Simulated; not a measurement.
A first try at an all-electron equation of state of HfO2, space group Fm-3m, using the program through its Python package.

Notebook, run cell by cell (the value of a cell's last expression is shown):

In [1]:
```python
import dft
from ase.eos import EquationOfState
from ase.units import GPa
import numpy as np
```

In [2]:
```python
KMESH = (6, 6, 6)

VECTORS = np.array([
    [0.0, 2.5575, 2.5575],
    [2.5575, 0.0, 2.5575],
    [2.5575, 2.5575, 0.0],
])
SITES = [
    ('Hf', [0.0, 0.0, 0.0]),
    ('O', [0.25, 0.25, 0.25]),
    ('O', [0.75, 0.75, 0.75]),
]


def crystal_on(cell):
    crystal = dft.Crystal(lattice=dft.Lattice.of(cell))
    for symbol, position in SITES:
        crystal = crystal.atom(symbol, position)
    return crystal

volumes, energies = [], []
for scale in np.linspace(0.94, 1.06, 7):
    cell = VECTORS * scale ** (1 / 3)
    job = crystal_on(cell)
    job = job.functional(dft.Functional.PBESOL)
    job = job.occupations(dft.OccupationsMethod.FIXED)
    job = job.kpoints(*KMESH)
    job = job.pseudopotentials('all_electron', lapw=True)
    data = job.run().report
    volumes.append(abs(np.linalg.det(cell)) / len(SITES))
    energies.append(data['free_energy_ev'] / len(SITES))
    print(f'{scale:.3f} {volumes[-1]:9.4f} A^3/atom {energies[-1]:16.5f} eV/atom  (estimated basis error {1000 * data["lapw_basis_errors"]["total_ev_per_atom"]:.2f} meV/atom)')
v0, e0, bulk = EquationOfState(volumes, energies, eos='birchmurnaghan').fit()
print(f'V0 = {v0:.4f} A^3/atom, B0 = {bulk / GPa:.1f} GPa')
```
```text
Traceback (most recent call last):
  File "<cell 2>", line 25, in <module>
    job = job.functional(dft.Functional.PBESOL)
          ^^^^^^^^^^^^^^
AttributeError: 'Crystal' object has no attribute 'functional'
```

What is wrong, and how is it mended?

The fault: settings are called on the crystal, without .calculation(). The change:

```diff
--- before
+++ after
@@
     cell = VECTORS * scale ** (1 / 3)
-    job = crystal_on(cell)
+    job = crystal_on(cell).calculation()
     job = job.functional(dft.Functional.PBESOL)
```

The cells in order, each with its output:

(earlier cells as before)

In [2]:
```python
KMESH = (6, 6, 6)

VECTORS = np.array([
    [0.0, 2.5575, 2.5575],
    [2.5575, 0.0, 2.5575],
    [2.5575, 2.5575, 0.0],
])
SITES = [
    ('Hf', [0.0, 0.0, 0.0]),
    ('O', [0.25, 0.25, 0.25]),
    ('O', [0.75, 0.75, 0.75]),
]


def crystal_on(cell):
    crystal = dft.Crystal(lattice=dft.Lattice.of(cell))
    for symbol, position in SITES:
        crystal = crystal.atom(symbol, position)
    return crystal

volumes, energies = [], []
for scale in np.linspace(0.94, 1.06, 7):
    cell = VECTORS * scale ** (1 / 3)
    job = crystal_on(cell).calculation()
    job = job.functional(dft.Functional.PBESOL)
    job = job.occupations(dft.OccupationsMethod.FIXED)
    job = job.kpoints(*KMESH)
    job = job.pseudopotentials('all_electron', lapw=True)
    data = job.run().report
    volumes.append(abs(np.linalg.det(cell)) / len(SITES))
    energies.append(data['free_energy_ev'] / len(SITES))
    print(f'{scale:.3f} {volumes[-1]:9.4f} A^3/atom {energies[-1]:16.5f} eV/atom  (estimated basis error {1000 * data["lapw_basis_errors"]["total_ev_per_atom"]:.2f} meV/atom)')
v0, e0, bulk = EquationOfState(volumes, energies, eos='birchmurnaghan').fit()
print(f'V0 = {v0:.4f} A^3/atom, B0 = {bulk / GPa:.1f} GPa')
```
```text
0.940   10.4830 A^3/atom    -138071.95766 eV/atom  (estimated basis error 0.09 meV/atom)
0.960   10.7060 A^3/atom    -138071.96120 eV/atom  (estimated basis error 0.09 meV/atom)
0.980   10.9290 A^3/atom    -138071.95708 eV/atom  (estimated basis error 0.09 meV/atom)
1.000   11.1521 A^3/atom    -138071.94609 eV/atom  (estimated basis error 0.09 meV/atom)
1.020   11.3751 A^3/atom    -138071.92895 eV/atom  (estimated basis error 0.09 meV/atom)
1.040   11.5982 A^3/atom    -138071.90629 eV/atom  (estimated basis error 0.09 meV/atom)
1.060   11.8212 A^3/atom    -138071.87868 eV/atom  (estimated basis error 0.09 meV/atom)
V0 = 10.6911 A^3/atom, B0 = 258.5 GPa
```

Notes:
- All-electron totals depend on functional, relativistic treatment and basis; only differences at equal settings carry meaning.
- Spin is left out of this run.
- This is a high-temperature or high-pressure form, not the ambient phase.
- Spin-orbit coupling, which matters for elements this heavy, is left out.
- The starting cell is as deposited in a crystallographic database; the results hold for this polymorph, which needn't be the stable one.
- Hardware and time: 67 s on 1 thread of Arm Neoverse V2 (shared host), peak memory 0.44 GiB.
